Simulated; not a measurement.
# TiSe2 (P-3m1): a series of runs

Runs on TiSe2. Level: PBE. Tasks: single point.

The COD entry that gives the cell may itself be a prediction, so a difference from it is no test against experiment.

Program: an electronic-structure code. These are calculated values, not measurements. Logs are shortened: lines on timing, memory, paths and dates and some standing lists are left out, and cuts for length are marked.

## Step 1: The crystal as given

Symmetry: P-3m1, No. 164, trigonal system. The conventional cell has a = 3.536 Å, b = 3.536 Å, c = 6.004 Å, α = 90.00°, β = 90.00°, γ = 120.00°. Se (site symmetry 3m) is surrounded by 3 Ti at 2.55 Å. Ti (site symmetry -3m) has 6 Se at 2.55 Å as nearest neighbours.

## Step 2: Single point, PBE

The input, input.yaml:

```yaml
crystal:
  lattice:
    - [3.536, 0.0, 0.0]
    - [-1.768, 3.0622658278, 0.0]
    - [0.0, 0.0, 6.004]
  atoms:
    - { symbol: Se, position: [0.6666666667, 0.3333333333, 0.7448] }
    - { symbol: Se, position: [0.3333333333, 0.6666666667, 0.2552] }
    - { symbol: Ti, position: [0.0, 0.0, 0.0] }
hamiltonian:
  xc: pbe
  pseudopotentials: { kind: paw }
kpoints:
  mp_grid: { grid: [9, 9, 5] }
scf:
  occupations: { method: gaussian, width: 0.013 }
output:
  forces: true
  stress: true
  eigenvalues: true
  write_density: true
  write_potential: true
  elf: true
  volumetric_format: npy
```

Potentials or basis: built-in PAW.

Started as:

```
$ dft run input.yaml --threads 2 --pin off --max-ram 5632MiB --backend cpu --events-out ev --progress --plain --runs-dir out
```

Standard output:

```text
Warning: RAYON_NUM_THREADS=2 ignored (pool sized by the plan → 2); use --threads N
Engine: dft, x86_64-unknown-linux-gnu
Pseudopotentials: kind: paw
Pseudopotential: Se, paw, valence charge 16, recommended cutoff 420 eV (normal), Se.paw
Pseudopotential: Ti, paw, valence charge 12, recommended cutoff 420 eV (normal), Ti.paw
Functional definition: PBE
  parameter kappa = 0.804
  parameter beta = 0.06672455060314922
  exchange = pbe_x(kappa = kappa, mu = beta*pi^2/3)
  correlation = pbe_c(beta = beta)
Crystal: 3 atoms, lattice volume = 65.012 Å³
Basis set: ecut = 420 eV, 1287 PW (Γ), exchange–correlation on 48×48×90 points (8 copies of the dense FFT grid, shifted against one another)
Bands: 27, of which v1, the nominal top of the filled ones, is band 22 counted from 1 (21 counted from 0)
Symmetry: 12 space group operations
Space group: P-3m1 (ITA 164), of the structure as read, at distance tolerance 4.0e-5 Å
k-points: 50 of 405
Non-local potential: Se, projectors of the file, l = 0: 2, l = 1: 2, l = 2: 3, l = 3: 1
Non-local potential: Ti, projectors of the file, l = 0: 3, l = 1: 2, l = 2: 3, l = 3: 1
PAW form: soft (Blöchl's): semilocal exchange-correlation on the pseudo side does not see the compensation charge
PAW one-centre angular grid: Se, 590 points (default); XC on 64 Gauss nodes
PAW one-centre angular grid: Ti, 590 points (default); XC on 64 Gauss nodes
Initial density: superposition of atomic densities (neutral atoms: chi_scale 0, normalization atom), corrected by the library's trained network
Initial wavefunctions: pseudopotential atomic-orbital guess
Functional: x = pbe(κ = 0.804, μ = 0.2195149727645171), c = pbe(β = 0.06672455060314922)
SCF iter   1: F=—  HF=-13441.173394 eV  |F-HF|=—  |Δ(HF+E_count)|=         —  Δρ=2.24e-3  dr2=6.91e-3  ethr=1.77e-3  ⟨swp⟩=6.1  Hψ=5187  notcnv=0
preconditioner: auto → LDOS  [insulator: Δε(μ)=0.026 eV  Ē_g=7.184 eV  σ=0.013 eV  W_gap=0.78  n_scr=22 (ndim 8)  ℏωp=18.4 eV  f_vac=0.032  D(μ)=1.09/eV (n_scr^D=2)  ε∞_Penn≈7.6  β→1.0]
SCF iter   2: F=—  HF=-13441.175348 eV  |F-HF|=—  |Δ(HF+E_count)|=   1.95e-3  Δρ=3.24e-3  dr2=1.50e-2  ethr=1.57e-5  ⟨swp⟩=2.1  Hψ=2279  notcnv=0  defer=48
SCF iter   3: F=—  HF=-13441.173716 eV  |F-HF|=—  |Δ(HF+E_count)|=   1.63e-3  Δρ=4.03e-4  dr2=1.50e-4  ethr=1.57e-5  ⟨swp⟩=2.0  Hψ=1791  notcnv=0  defer=48
SCF iter   4: F=—  HF=-13441.173696 eV  |F-HF|=—  |Δ(HF+E_count)|=   1.99e-5  Δρ=6.58e-5  dr2=3.54e-6  ethr=3.42e-7  ⟨swp⟩=2.7  Hψ=2239  notcnv=0  defer=48
SCF iter   5: F=—  HF=-13441.173695 eV  |F-HF|=—  |Δ(HF+E_count)|=   5.88e-7  Δρ=2.19e-5  dr2=4.09e-7  ethr=8.04e-9  ⟨swp⟩=2.0  Hψ=2348  notcnv=0  defer=48
SCF iter   6: F=-13441.173695 eV  HF=-13441.173695 eV  |F-HF|=9.49e-9  |Δ(HF+E_count)|=   2.48e-8  Δρ=5.40e-6  dr2=1.94e-8  ethr=2.27e-10  ⟨swp⟩=10.8  Hψ=8624  notcnv=0
SCF 1 converged in 6 iterations: F = -13441.173695 eV  dr2 = 1.94e-8
SCF converged after 6 iterations
Free energy (F): -13441.173695 eV
Harris-Foulkes:  -13441.173695 eV  (|F-HF|=9.49e-9)
Internal energy: -13441.173598 eV  (E = F + TS)
E sigma→0 (E₀):  -13441.173647 eV
Entropy (-TS):   -0.000097 eV (-0.032 meV/atom)
Fermi energy:    9.693500 eV
--- Per-component energies (eV) ---
  E_band       = -922.435274
  E_kinetic    = 509.522631
  E_local      = -5777.844642  (includes V_loc(G=0)·N_el)
  E_nonlocal   = -1185.033336
  E_hartree    = 2790.822524
  E_xc         = -307.017110
  E_vxc        = -319.807971  (∫ρ·V_xc dr)
  E_paw        = -4868.975769  (= ΣΔE_a)
  E_vpaw       = 269.083541  (= ΣTr[D̂ρ^β])
  E_aug_tail   = -0.001079  (compensation charges beyond the density's cutoff)
  E_ewald      = -4602.646816
  E_smearing   = -0.000097  (= −TS)
  E_closure    = 0.000000  (closes the sum)
  Σ components = -13441.173695   (vs F -13441.173695, Δ=0.00e0)
--- Forces (eV/Å), atoms counted from 1 ---
  atom   1  Se    -0.00000000     0.00000000    -0.07333589
  atom   2  Se     0.00000000    -0.00000000     0.07333589
  atom   3  Ti     0.00000000     0.00000000     0.00000000
  max |Σ_I F_I| component: 1.39e-17 eV/Å
--- Stress (GPa, compression-positive) ---
        1.042369       0.000000      -0.000000
       -0.000000       1.042369      -0.000000
       -0.000000      -0.000000       2.218146
  P = ⅓ Tr σ = 1.4343 GPa (14.343 kbar)
--- Band table (eV; the first three rows and the last of 50) ---
  k-point 0: bands = ["-47.9246", "-37.6410", "-37.6410", "-37.6409", "-37.6409", "-37.6328", "-37.6328", "-37.6322", "-37.6322", "-37.6279", "-37.6275", "-24.1539", "-24.1440", "-24.1440", "-4.3036", "-2.8734", "4.3087", "7.3447", "7.3447", "9.8376", "10.1214", "10.1214", "10.1294", "10.1294", "10.3131", "12.9761", "12.9761"]
  k-point 1: bands = ["-47.9246", "-37.6412", "-37.6412", "-37.6407", "-37.6407", "-37.6327", "-37.6327", "-37.6322", "-37.6322", "-37.6279", "-37.6275", "-24.1539", "-24.1440", "-24.1440", "-4.2094", "-3.0314", "4.6800", "7.3633", "7.3633", "8.8390", "10.0474", "10.0474", "10.1200", "10.1200", "10.7028", "13.0891", "13.0891"]
  k-point 2: bands = ["-47.9246", "-37.6413", "-37.6413", "-37.6406", "-37.6406", "-37.6326", "-37.6326", "-37.6323", "-37.6323", "-37.6278", "-37.6276", "-24.1540", "-24.1440", "-24.1440", "-3.9774", "-3.3611", "5.5922", "7.3946", "7.3946", "7.4487", "9.9294", "9.9294", "10.1094", "10.1094", "10.8691", "13.2694", "13.2694"]
  k-point 49: bands = ["-47.9167", "-37.6407", "-37.6401", "-37.6401", "-37.6393", "-37.6327", "-37.6327", "-37.6325", "-37.6322", "-37.6267", "-37.6267", "-24.2056", "-24.2056", "-24.1310", "-2.5446", "-2.5446", "5.4082", "5.4082", "5.7753", "6.6367", "7.5362", "7.5362", "10.7733", "10.9510", "10.9510", "12.9760", "12.9760"]
```

Wall time 5.1 s (2 threads of Intel Xeon at 2.50GHz (Skylake/Cascade Lake), shared host); peak memory 0.42 GiB.

Results:

```yaml
Free_energy: -13441.1737 eV
Pressure: 1.4 GPa
Largest_force: 0.073 eV/Å
Band_gap_on_the_k_mesh: none (metal or under the smearing width)
```

Forces in eV/Å, atoms in the order of the input:
```
Se   0.000  0.000 -0.073
Se   0.000  0.000  0.073
Ti   0.000  0.000  0.000
```

Stress tensor (GPa, compression positive):
```
1.04 0.00 0.00
0.00 1.04 0.00
0.00 0.00 2.22
```

Caveat: this functional lacks dispersion, which binds the layers, so the pressure and a relaxed spacing across them are unreliable.

## Step 3: Single point, PBE

input.yaml: that of step 2 with these lines changed.

```diff
@@ -15,3 +15,3 @@
 scf:
-  occupations: { method: gaussian, width: 0.013 }
+  occupations: { method: gaussian, width: 0.014 }
 output:
```

Potentials or basis: built-in PAW.

Started as:

```
$ dft run input.yaml --threads 2 --pin off --max-ram 5632MiB --backend cpu --events-out ev --progress --plain --runs-dir out
```

It took 5.4 s on 2 threads of Intel Xeon at 2.50GHz (Skylake/Cascade Lake), shared host; peak memory 0.42 GiB.

The run converged. Its results:

```
Free energy            : -13441.1737 eV
Pressure               : 1.4 GPa
Largest force          : 0.073 eV/Å
Band gap on the k mesh : none (metal or under the smearing width)
```

Forces on the atoms (eV/Å):
```
Se   0.000  0.000 -0.073
Se   0.000  0.000  0.073
Ti   0.000  0.000  0.000
```

Stress tensor (GPa, compression positive):
```
1.04 0.00 0.00
0.00 1.04 0.00
0.00 0.00 2.22
```

Levels at points of the mesh, in eV from the Fermi level:
| k point | band 19 | band 20 | band 21 | band 22 | band 23 | band 24 | band 25 | band 26 |
| --- | --- | --- | --- | --- | --- | --- | --- | --- |
| (0.00, 0.00, 0.00) | -2.35 | 0.14 | 0.43 | 0.43 | 0.44 | 0.44 | 0.62 | 3.28 |

Caveat: this functional lacks dispersion, which binds the layers, so the pressure and a relaxed spacing across them are unreliable.
